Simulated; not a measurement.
Ga2AsP: from a migration barrier to a jump rate

The calculation used DFT PBE, scalar-relativistic, plane waves, PAW. Cutoff 420 eV, Γ-centred 3×3×4 k-points, Gaussian smearing of 0.05 eV. No spin polarisation.

In a supercell of 16 sites an atom of P jumps into a neighbouring P vacancy, a = 3.98 Å from site to site in the perfect crystal, with a cell charge of +3 (uniform background, no finite-size correction). A nudged elastic band with 3 inner images puts the highest image 1.445 eV above the start and 1.445 eV above the end. No image climbed, so the top of the path can lie higher. Take it as the barrier; the order of the saddle wasn't checked, and the cell is small.

Question: With an assumed attempt frequency of 10¹³ s⁻¹, how often does the jump happen, and how fast does the vacancy diffuse?

Answer: Transition-state theory gives Γ = ν exp(−E/k_BT), and one such jump direction contributes Γa²/6 to the vacancy's diffusion coefficient averaged over directions:

```
T (K) E/k_BT       Γ (1/s)  Γa²/6 (cm²/s)
  300    55.9  5.3 × 10^-12   1.4 × 10^-27
  600    27.9    7.3 × 10^0   1.9 × 10^-15
 1000    16.8    5.2 × 10^5   1.4 × 10^-10
 1500    11.2    1.4 × 10^8    3.7 × 10^-8
```

The rate reaches one jump a second at T = E/(k_B ln 10¹³) = 560 K. The number of equivalent jumps multiplies D if they link up through the crystal; a hop between two sites alone gives no long-range diffusion, which then waits on a higher barrier. In either case the atoms' own diffusion carries the vacancy concentration and a correlation factor besides. Rows above the melting point are formal, and so are rows where E/k_BT falls under about 3, since the theory needs rare jumps.

Question: How much does an error of 0.1 eV in the barrier matter?

Answer: It multiplies the rate by exp(0.1 eV/k_BT): 48 at 300 K and 3.2 at 1000 K, more than the usual doubt about ν at low temperature.

Cost: 1 run of about 40 core-minutes, on Intel Xeon Platinum 8259CL (Skylake/Cascade Lake) (shared hosts).